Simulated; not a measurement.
# RbCl: further runs on the relaxed cell, part 3 of 4

Aim: for RbCl, compute bands, density of states and charges and relax it again with other functionals.

DFT PBE, scalar-relativistic, plane waves, PAW. Earlier steps stand in the parts before. Steps at another level of theory say so in their titles or inputs.

### 4 Relaxing with LDA

File input.yaml:

```yaml
crystal:
  lattice:
    - [4.0004256128, 0.0, 0.0]
    - [0.0, 4.0004256128, 0.0]
    - [0.0, 0.0, 4.0004256128]
  atoms:
    - { symbol: Rb, position: [0.0, 0.0, 0.0] }
    - { symbol: Cl, position: [0.5, 0.5, 0.5] }
basis:
  ecutwfc: 420
kpoints:
  mp_grid: { grid: [6, 6, 6] }
hamiltonian:
  xc: lda
scf:
  occupations: { method: gaussian, width: 0.02 }
output:
  forces: true
  stress: true
  eigenvalues: true
  write_density: true
  write_potential: true
  elf: true
  volumetric_format: npy
relax:
  adjacent_minimum: "off"
  f_tol: 0.005
  max_steps: 50
  cell: { stress_tol: 0.05 }
```

The run is started by

```sh
$ dft run input.yaml --threads 1 --pin off --max-ram 2560MiB --backend cpu --events-out ev --progress --plain --runs-dir out
```

The log of the run:

```text
Warning: RAYON_NUM_THREADS=1 ignored (pool sized by the plan → 1); use --threads N
Engine: dft, aarch64-unknown-linux-gnu
Pseudopotentials: kind: paw
Pseudopotential: Rb, paw, valence charge 9, recommended cutoff 420 eV (normal), Rb.paw
Pseudopotential: Cl, paw, valence charge 7, recommended cutoff 420 eV (normal), Cl.paw
Functional definition: SPW92
  exchange = slater_x
  correlation = pw_c
Crystal: 2 atoms, lattice volume = 64.020 Å³
Basis set: ecut = 420 eV, 1237 PW (Γ)
Bands: 12, of which v1, the nominal top of the filled ones, is band 8 counted from 1 (7 counted from 0)
Symmetry: 48 space group operations
Space group: Pm-3m (ITA 221), of the structure as read, at distance tolerance 4.0e-5 Å
k-points: 20 of 216
Non-local potential: Rb, projectors of the file, l = 0: 3, l = 1: 2, l = 2: 2
Non-local potential: Cl, projectors of the file, l = 0: 2, l = 1: 2, l = 2: 2
PAW form: soft (Blöchl's): semilocal exchange-correlation on the pseudo side does not see the compensation charge
PAW frozen core: Rb, regenerated for the run's functional, and the local potential with it (the file was generated under x = pbe(κ = 0.804, μ = 0.2195149727645171), c = pbe(β = 0.06672455060314922))
PAW frozen core: Cl, regenerated for the run's functional, and the local potential with it (the file was generated under x = pbe(κ = 0.804, μ = 0.2195149727645171), c = pbe(β = 0.06672455060314922))
PAW one-centre angular grid: Rb, 110 points (default); XC on 64 Gauss nodes
PAW one-centre angular grid: Cl, 110 points (default); XC on 64 Gauss nodes
Initial density: superposition of atomic densities (neutral atoms: chi_scale 0, normalization atom), corrected by the library's trained network
Initial wavefunctions: pseudopotential atomic-orbital guess
Functional: x = slater, c = lda
SCF iter   1: F=—  HF=-4218.653965 eV  |F-HF|=—  |Δ(HF+E_count)|=         —  Δρ=6.12e-3  dr2=2.84e-2  ethr=1.77e-3  ⟨swp⟩=8.6  Hψ=1716  notcnv=0
preconditioner: auto → none  [insulator: Δε(μ)=4.172 eV  Ē_g=13.458 eV  σ=0.020 eV  W_gap=1.00  n_scr=6 (ndim 8)  ℏωp=17.4 eV  f_vac=0.000  D(μ)=0.00/eV (n_scr^D=0)  ε∞_Penn≈2.7]
SCF iter   2: F=—  HF=-4218.646545 eV  |F-HF|=—  |Δ(HF+E_count)|=   7.42e-3  Δρ=2.83e-3  dr2=2.79e-3  ethr=1.78e-4  ⟨swp⟩=2.9  Hψ=567  notcnv=0
SCF iter   3: F=—  HF=-4218.645814 eV  |F-HF|=—  |Δ(HF+E_count)|=   7.31e-4  Δρ=1.19e-3  dr2=5.19e-4  ethr=1.75e-5  ⟨swp⟩=2.0  Hψ=382  notcnv=0
SCF iter   4: F=—  HF=-4218.645695 eV  |F-HF|=—  |Δ(HF+E_count)|=   1.19e-4  Δρ=2.40e-4  dr2=2.19e-5  ethr=3.24e-6  ⟨swp⟩=1.0  Hψ=240  notcnv=0
SCF iter   5: F=—  HF=-4218.645684 eV  |F-HF|=—  |Δ(HF+E_count)|=   1.04e-5  Δρ=2.20e-5  dr2=1.80e-7  ethr=1.37e-7  ⟨swp⟩=1.9  Hψ=373  notcnv=0
SCF iter   6: F=-4218.645684 eV  HF=-4218.645684 eV  |F-HF|=2.55e-11  |Δ(HF+E_count)|=   2.54e-8  Δρ=3.78e-6  dr2=2.04e-9  ethr=6.25e-10  ⟨swp⟩=9.2  Hψ=1609  notcnv=0
SCF 1 converged in 6 iterations: F = -4218.645684 eV  dr2 = 2.04e-9
relax step   1: F+E_penalty+E_count = -4218.64568416 eV  Δ(F+E_penalty+E_count) = +0.000e0 eV  max|allowed force component| = 1.282e-30 eV/Å  Δτ_max = 0.0000 Å  P = -2.919 GPa  Ω = 64.020 Å³  (6 SCF iters, dr2 threshold 1.00e-7 eV, accepted)
Crystal: 2 atoms, lattice volume = 59.505 Å³
Basis set: ecut = 420 eV, 1189 PW (Γ)
Initial density: handed on by an earlier stage of this run
Initial wavefunctions: those handed on with the density
iter 1 solved again at ethr=2.90e-5 eV; its pass at ethr=3.10e-3 eV (dr2=4.64e-3 eV) is discarded
SCF iter   1: F=—  HF=-4218.717849 eV  |F-HF|=—  |Δ(HF+E_count)|=         —  Δρ=1.77e-3  dr2=4.76e-3  ethr=2.90e-5  ⟨swp⟩=1.6  Hψ=1889  notcnv=0
preconditioner: auto → none  [insulator: Δε(μ)=4.556 eV  Ē_g=13.691 eV  σ=0.020 eV  W_gap=1.00  n_scr=6 (ndim 8)  ℏωp=18.0 eV  f_vac=0.000  D(μ)=0.00/eV (n_scr^D=0)  ε∞_Penn≈2.7]
SCF iter   2: F=—  HF=-4218.716005 eV  |F-HF|=—  |Δ(HF+E_count)|=   1.84e-3  Δρ=1.03e-3  dr2=4.79e-4  ethr=2.90e-5  ⟨swp⟩=3.9  Hψ=513  notcnv=0
SCF iter   3: F=—  HF=-4218.715850 eV  |F-HF|=—  |Δ(HF+E_count)|=   1.55e-4  Δρ=3.60e-4  dr2=6.17e-5  ethr=2.99e-6  ⟨swp⟩=2.0  Hψ=352  notcnv=0
SCF iter   4: F=—  HF=-4218.715823 eV  |F-HF|=—  |Δ(HF+E_count)|=   2.69e-5  Δρ=5.58e-5  dr2=1.52e-6  ethr=3.86e-7  ⟨swp⟩=2.0  Hψ=363  notcnv=0
SCF iter   5: F=-4218.715822 eV  HF=-4218.715822 eV  |F-HF|=1.57e-8  |Δ(HF+E_count)|=   4.21e-7  Δρ=8.36e-6  dr2=2.05e-8  ethr=1.25e-9  ⟨swp⟩=11.0  Hψ=1962  notcnv=0
SCF 2 converged in 5 iterations: F = -4218.715822 eV  dr2 = 2.05e-8
relax step   2: F+E_penalty+E_count = -4218.71582246 eV  Δ(F+E_penalty+E_count) = -7.014e-2 eV  max|allowed force component| = 1.512e-30 eV/Å  Δτ_max = 0.0000 Å  P = -1.969 GPa  Ω = 59.505 Å³  energy of the carried Pulay correction = +5.982e-5 eV  (5 SCF iters, dr2 threshold 2.00e-7 eV, accepted)
Crystal: 2 atoms, lattice volume = 51.940 Å³
Basis set: ecut = 420 eV, 1021 PW (Γ)
iter 1 solved again at ethr=6.57e-5 eV; its pass at ethr=3.10e-3 eV (dr2=1.05e-2 eV) is discarded
SCF iter   1: F=—  HF=-4218.747312 eV  |F-HF|=—  |Δ(HF+E_count)|=         —  Δρ=2.88e-3  dr2=1.01e-2  ethr=6.57e-5  ⟨swp⟩=2.1  Hψ=1960  notcnv=0
preconditioner: auto → none  [insulator: Δε(μ)=5.236 eV  Ē_g=14.057 eV  σ=0.020 eV  W_gap=1.00  n_scr=6 (ndim 8)  ℏωp=19.3 eV  f_vac=0.000  D(μ)=0.00/eV (n_scr^D=0)  ε∞_Penn≈2.9]
SCF iter   2: F=—  HF=-4218.743143 eV  |F-HF|=—  |Δ(HF+E_count)|=   4.17e-3  Δρ=1.64e-3  dr2=9.42e-4  ethr=6.32e-5  ⟨swp⟩=3.6  Hψ=500  notcnv=0
SCF iter   3: F=—  HF=-4218.742836 eV  |F-HF|=—  |Δ(HF+E_count)|=   3.06e-4  Δρ=5.85e-4  dr2=1.31e-4  ethr=5.89e-6  ⟨swp⟩=2.0  Hψ=386  notcnv=0
SCF iter   4: F=—  HF=-4218.742787 eV  |F-HF|=—  |Δ(HF+E_count)|=   4.93e-5  Δρ=2.09e-4  dr2=1.83e-5  ethr=8.21e-7  ⟨swp⟩=1.1  Hψ=246  notcnv=0
SCF iter   5: F=—  HF=-4218.742780 eV  |F-HF|=—  |Δ(HF+E_count)|=   7.39e-6  Δρ=3.61e-5  dr2=5.24e-7  ethr=1.14e-7  ⟨swp⟩=2.5  Hψ=392  notcnv=0
SCF iter   6: F=-4218.742779 eV  HF=-4218.742779 eV  |F-HF|=2.60e-9  |Δ(HF+E_count)|=   1.28e-7  Δρ=4.00e-6  dr2=5.94e-9  ethr=1.25e-9  ⟨swp⟩=10.3  Hψ=1873  notcnv=0
SCF 3 converged in 6 iterations: F = -4218.742779 eV  dr2 = 5.94e-9
relax step   3: F+E_penalty+E_count = -4218.74277949 eV  Δ(F+E_penalty+E_count) = -2.696e-2 eV  max|allowed force component| = 2.597e-30 eV/Å  Δτ_max = 0.0000 Å  P = +1.290 GPa  Ω = 51.940 Å³  energy of the carried Pulay correction = +1.705e-4 eV  (6 SCF iters, dr2 threshold 2.00e-7 eV, accepted)
Crystal: 2 atoms, lattice volume = 54.692 Å³
Basis set: ecut = 420 eV, 1045 PW (Γ)
iter 1 solved again at ethr=8.45e-6 eV; its pass at ethr=3.10e-3 eV (dr2=1.35e-3 eV) is discarded
SCF iter   1: F=—  HF=-4218.751849 eV  |F-HF|=—  |Δ(HF+E_count)|=         —  Δρ=1.02e-3  dr2=1.35e-3  ethr=8.45e-6  ⟨swp⟩=1.8  Hψ=1855  notcnv=0
preconditioner: auto → none  [insulator: Δε(μ)=5.096 eV  Ē_g=13.940 eV  σ=0.020 eV  W_gap=1.00  n_scr=6 (ndim 8)  ℏωp=18.8 eV  f_vac=0.000  D(μ)=0.00/eV (n_scr^D=0)  ε∞_Penn≈2.8]
SCF iter   2: F=—  HF=-4218.751268 eV  |F-HF|=—  |Δ(HF+E_count)|=   5.82e-4  Δρ=6.03e-4  dr2=1.39e-4  ethr=8.43e-6  ⟨swp⟩=3.4  Hψ=465  notcnv=0
SCF iter   3: F=—  HF=-4218.751229 eV  |F-HF|=—  |Δ(HF+E_count)|=   3.88e-5  Δρ=2.01e-4  dr2=1.85e-5  ethr=8.68e-7  ⟨swp⟩=2.0  Hψ=340  notcnv=0
SCF iter   4: F=—  HF=-4218.751221 eV  |F-HF|=—  |Δ(HF+E_count)|=   7.55e-6  Δρ=2.68e-5  dr2=2.32e-7  ethr=1.16e-7  ⟨swp⟩=2.1  Hψ=328  notcnv=0
SCF iter   5: F=-4218.751221 eV  HF=-4218.751221 eV  |F-HF|=4.40e-9  |Δ(HF+E_count)|=   7.32e-9  Δρ=5.47e-6  dr2=6.44e-9  ethr=1.25e-9  ⟨swp⟩=10.4  Hψ=1819  notcnv=0
SCF 4 converged in 5 iterations: F = -4218.751221 eV  dr2 = 6.44e-9
relax step   4: F+E_penalty+E_count = -4218.75122127 eV  Δ(F+E_penalty+E_count) = -8.442e-3 eV  max|allowed force component| = 5.251e-30 eV/Å  Δτ_max = 0.0000 Å  P = -0.225 GPa  Ω = 54.692 Å³  energy of the carried Pulay correction = +1.286e-4 eV  (5 SCF iters, dr2 threshold 2.00e-7 eV, accepted)
Crystal: 2 atoms, lattice volume = 54.249 Å³
iter 1 solved again at ethr=3.02e-7 eV; its pass at ethr=3.10e-3 eV (dr2=4.83e-5 eV) is discarded
SCF iter   1: F=—  HF=-4218.751575 eV  |F-HF|=—  |Δ(HF+E_count)|=         —  Δρ=1.68e-4  dr2=3.62e-5  ethr=3.02e-7  ⟨swp⟩=2.1  Hψ=1790  notcnv=0
preconditioner: auto → none  [insulator: Δε(μ)=5.093 eV  Ē_g=13.955 eV  σ=0.020 eV  W_gap=1.00  n_scr=6 (ndim 8)  ℏωp=18.9 eV  f_vac=0.000  D(μ)=0.00/eV (n_scr^D=0)  ε∞_Penn≈2.8]
SCF iter   2: F=—  HF=-4218.751559 eV  |F-HF|=—  |Δ(HF+E_count)|=   1.54e-5  Δρ=9.80e-5  dr2=3.65e-6  ethr=2.26e-7  ⟨swp⟩=2.7  Hψ=370  notcnv=0
SCF iter   3: F=—  HF=-4218.751558 eV  |F-HF|=—  |Δ(HF+E_count)|=   1.25e-6  Δρ=3.33e-5  dr2=4.86e-7  ethr=2.28e-8  ⟨swp⟩=2.0  Hψ=348  notcnv=0
SCF iter   4: F=-4218.751558 eV  HF=-4218.751558 eV  |F-HF|=5.76e-8  |Δ(HF+E_count)|=   1.67e-7  Δρ=1.40e-5  dr2=9.59e-8  ethr=7.92e-10  ⟨swp⟩=9.8  Hψ=1704  notcnv=0
SCF 5 converged in 4 iterations: F = -4218.751558 eV  dr2 = 9.59e-8
relax step   5: F+E_penalty+E_count = -4218.75155763 eV  Δ(F+E_penalty+E_count) = -3.364e-4 eV  max|allowed force component| = 1.052e-30 eV/Å  Δτ_max = 0.0000 Å  P = -0.012 GPa  Ω = 54.249 Å³  energy of the carried Pulay correction = +1.352e-4 eV  (4 SCF iters, dr2 threshold 1.27e-7 eV, accepted)
Initial wavefunctions: pseudopotential atomic-orbital guess (no wavefunctions were taken with the density)
iter 1 solved again at ethr=1.02e-7 eV; its pass at ethr=3.10e-3 eV (dr2=1.63e-5 eV) is discarded
SCF iter   1: F=—  HF=-4218.751429 eV  |F-HF|=—  |Δ(HF+E_count)|=         —  Δρ=6.93e-5  dr2=3.70e-7  ethr=1.02e-7  ⟨swp⟩=3.5  Hψ=2476  notcnv=0
preconditioner: auto → none  [insulator: Δε(μ)=5.099 eV  Ē_g=13.956 eV  σ=0.020 eV  W_gap=1.00  n_scr=6 (ndim 8)  ℏωp=18.9 eV  f_vac=0.000  D(μ)=0.00/eV (n_scr^D=0)  ε∞_Penn≈2.8]
SCF iter   2: F=—  HF=-4218.751425 eV  |F-HF|=—  |Δ(HF+E_count)|=   3.63e-6  Δρ=3.48e-5  dr2=8.13e-8  ethr=2.31e-9  ⟨swp⟩=2.1  Hψ=394  notcnv=0
SCF iter   3: F=—  HF=-4218.751425 eV  |F-HF|=—  |Δ(HF+E_count)|=   2.83e-8  Δρ=2.49e-6  dr2=1.28e-9  ethr=5.08e-10  ⟨swp⟩=1.1  Hψ=247  notcnv=0
SCF iter   4: F=—  HF=-4218.751425 eV  |F-HF|=—  |Δ(HF+E_count)|=  3.31e-10  Δρ=4.66e-7  dr2=1.24e-10  ethr=8.00e-12  ⟨swp⟩=2.0  Hψ=400  notcnv=0
SCF iter   5: F=-4218.751425 eV  HF=-4218.751425 eV  |F-HF|=0.00e0  |Δ(HF+E_count)|=  4.00e-11  Δρ=1.55e-7  dr2=3.52e-12  ethr=1.00e-12  ⟨swp⟩=7.0  Hψ=1075  notcnv=0
SCF 6 converged in 5 iterations: F = -4218.751425 eV  dr2 = 3.52e-12
relax step   6: F+E_penalty+E_count = -4218.75142500 eV  Δ(F+E_penalty+E_count) = +1.326e-4 eV  max|allowed force component| = 3.616e-31 eV/Å  Δτ_max = 0.0000 Å  P = -0.011 GPa  Ω = 54.249 Å³  stress off target by 1.11e-2 GPa  SCF on the basis re-selected at this cell (its energy is not comparable with the rows above)  (5 SCF iters)
basis re-selected at this cell: Δ(F+E_penalty+E_count) = +1.326e-4 eV, ΔP = +0.001 GPa vs the last step (what re-selecting the basis moved, of the pressure what is left beyond the Pulay correction that the steps carried, after the strain that the cell walked since its last selection, with what the two solves' SCF thresholds leave and, on support functions, any second-order correction that the steps lacked; it is no measure of the basis error at this ecutwfc). This SCF's stress stands 1.11e-2 GPa from its target on what of the cell is left free (relax.cell.stress_tol is 5.00e-2 GPa) and its largest allowed force component is 3.62e-31 eV/Å (relax.f_tol is 5.00e-3 eV/Å): within both
SCF converged after 5 iterations
Free energy (F): -4218.751425 eV
Harris-Foulkes:  -4218.751425 eV  (|F-HF|=0.00e0)
Internal energy: -4218.751425 eV  (E = F + TS)
E sigma→0 (E₀):  -4218.751425 eV
Fermi energy:    5.916412 eV
--- Per-component energies (eV) ---
  E_band       = -74.294331
  E_kinetic    = 355.689027
  E_local      = -667.426866  (includes V_loc(G=0)·N_el)
  E_nonlocal   = 207.626996
  E_hartree    = 163.700899
  E_xc         = -236.234127
  E_vxc        = -259.483517  (∫ρ·V_xc dr)
  E_paw        = -3148.875079  (= ΣΔE_a)
  E_vpaw       = -38.101866  (= ΣTr[D̂ρ^β])
  E_aug_tail   = 0.000098  (compensation charges beyond the density's cutoff)
  E_ewald      = -893.694123
  E_core_change = 0.461751  (= ΣΔE_core)
  E_smearing   = -0.000000  (= −TS)
  E_closure    = 0.000000  (closes the sum)
  Σ components = -4218.751425   (vs F -4218.751425, Δ=0.00e0)
--- Forces (eV/Å), atoms counted from 1 ---
  atom   1  Rb     0.00000000    -0.00000000     0.00000000
  atom   2  Cl     0.00000000    -0.00000000     0.00000000
  max |Σ_I F_I| component: 8.55e-31 eV/Å
--- Stress (GPa, compression-positive) ---
       -0.011143      -0.000000       0.000000
       -0.000000      -0.011143      -0.000000
        0.000000      -0.000000      -0.011143
  P = ⅓ Tr σ = -0.0111 GPa (-0.111 kbar)
--- Band table (eV; the first three rows and the last of 20) ---
  k-point 0: bands = ["-20.9432", "-9.1517", "-4.8053", "-4.8053", "-4.8053", "3.2946", "3.2946", "3.2946", "8.4660", "9.1720", "9.1720", "14.5711"]
  k-point 1: bands = ["-20.9280", "-9.1680", "-4.8818", "-4.7773", "-4.7773", "2.7315", "3.2471", "3.2471", "9.2157", "9.4193", "9.9151", "14.3913"]
  k-point 2: bands = ["-20.8973", "-9.2083", "-5.0041", "-4.7202", "-4.7202", "1.8517", "3.1478", "3.1478", "10.1069", "10.7647", "11.4553", "13.9613"]
  k-point 19: bands = ["-20.7772", "-8.7216", "-5.2632", "-5.2632", "-5.2632", "1.8009", "1.8009", "1.8009", "13.2422", "13.2422", "13.2422", "13.5248"]
--- Relaxed structure (5 steps of the walk, 5 accepted, 1 SCFs on fresh bases) ---
  F+E_penalty+E_count = -4218.75142500 eV   max|allowed force component| = 3.616e-31 eV/Å   (the final SCF, on the basis selected at the relaxed cell)
  cell:  # Å, volume = 54.2493 Å³
    - [3.785572013220841, -2.6607208792053438e-33, -6.419766481290786e-34]
    - [-8.631862644439229e-34, 3.7855720132208406, 0.0]
    - [1.2839532962581572e-34, 5.135813185032629e-34, 3.7855720132208406]
  atoms:
    - { symbol: Rb, position: [-1.8426573845349504e-46, 2.507454480493351e-36, 2.005963584477145e-36] }
    - { symbol: Cl, position: [0.5, 0.5, 0.5] }
```

It took 8.7 s on 1 thread of an Arm CPU, shared host; peak memory 0.29 GiB.

Relaxation path:

```
step  E - E(step 1) (eV/cell)  largest force component (eV/Å)  pressure (GPa)  volume (Å³)
   1                   0.0000                          0.0000           -2.92        64.02
   2                  -0.0701                          0.0000           -1.97        59.51
   3                  -0.0971                          0.0000            1.29        51.94
   4                  -0.1055                          0.0000           -0.23        54.69
   5                  -0.1059                          0.0000           -0.01        54.25
   6                  -0.1057                          0.0000           -0.01        54.25
```

Step 1 is the start. Step 6 repeats the geometry before it on a plane-wave basis chosen anew for that cell, so its energy need not be comparable with the rows above.

|  | before | after | change |
| --- | --- | --- | --- |
| a (Å) | 4.000 | 3.786 | -5.4 % |
| b (Å) | 4.000 | 3.786 | -5.4 % |
| c (Å) | 4.000 | 3.786 | -5.4 % |
| volume (Å³/atom) | 32.01 | 27.12 | -15.3 % |
| shortest distance (Å) | 3.464 | 3.278 | -5.4 % |
| space group (0.01 Å) | Pm-3m | Pm-3m | same |

Forces and stress were held to the start's 48 operations: a distortion of lower symmetry was not tested.

Density in a lattice plane of the grid's cell (edges 3.79 and 3.79 Å, at 0.000 of the third edge), which holds Rb.

Values in e/Å³, 12 rows by 12 columns:
```
1.79 2.04 1.59 0.62 0.17 0.04 0.03 0.04 0.17 0.62 1.59 2.04
1.87 1.59 0.93 0.35 0.10 0.04 0.03 0.04 0.10 0.35 0.93 1.59
0.77 0.62 0.35 0.14 0.06 0.03 0.03 0.03 0.06 0.14 0.35 0.62
0.20 0.17 0.10 0.06 0.04 0.03 0.03 0.03 0.04 0.06 0.10 0.17
0.05 0.04 0.04 0.03 0.03 0.04 0.04 0.04 0.03 0.03 0.04 0.04
0.03 0.03 0.03 0.03 0.03 0.04 0.04 0.04 0.03 0.03 0.03 0.03
0.05 0.04 0.04 0.03 0.03 0.04 0.04 0.04 0.03 0.03 0.04 0.04
0.20 0.17 0.10 0.06 0.04 0.03 0.03 0.03 0.04 0.06 0.10 0.17
0.77 0.62 0.35 0.14 0.06 0.03 0.03 0.03 0.06 0.14 0.35 0.62
1.87 1.59 0.93 0.35 0.10 0.04 0.03 0.04 0.10 0.35 0.93 1.59
1.79 2.04 1.59 0.62 0.17 0.04 0.03 0.04 0.17 0.62 1.59 2.04
0.87 1.79 1.87 0.77 0.20 0.05 0.03 0.05 0.20 0.77 1.87 1.79
```
Columns run along the first of these edges and rows up along the second, over one cell in 12 and 12 even steps from the bottom left corner. Atoms in the plane (fractional): Rb at (1.00, 0.00).

ELF in the same plane.

Ten even steps from '0' (0.01) to '9' (0.87):
```
025899985200000258999852
567999974100000147999976
899999853000000035899999
999998631000000013689999
999875310000000001357899
887642100000000000124678
443210000000000000001234
111000000000000000000011
000000000000000000000000
000000000000000000000000
000000000000000000000000
111000000000000000000011
443210000000000000001234
887642100000000000124678
999875310000000001357899
999998631000000013689999
899999853000000035899999
567999974100000147999976
025899985200000258999852
003799986300000368999730
```
Columns run along the first of these edges and rows up along the second, over one cell in 24 and 20 even steps from the bottom left corner. Atoms in the plane (fractional): Rb at (1.00, 0.00).

Both are smooth fields of the valence electrons: close to the nuclei they are not physical.

The highest ELF values outside the cores: 0.87 in the shell around Cl, 0.8 Å from Cl.

[end of part 3 of 4]
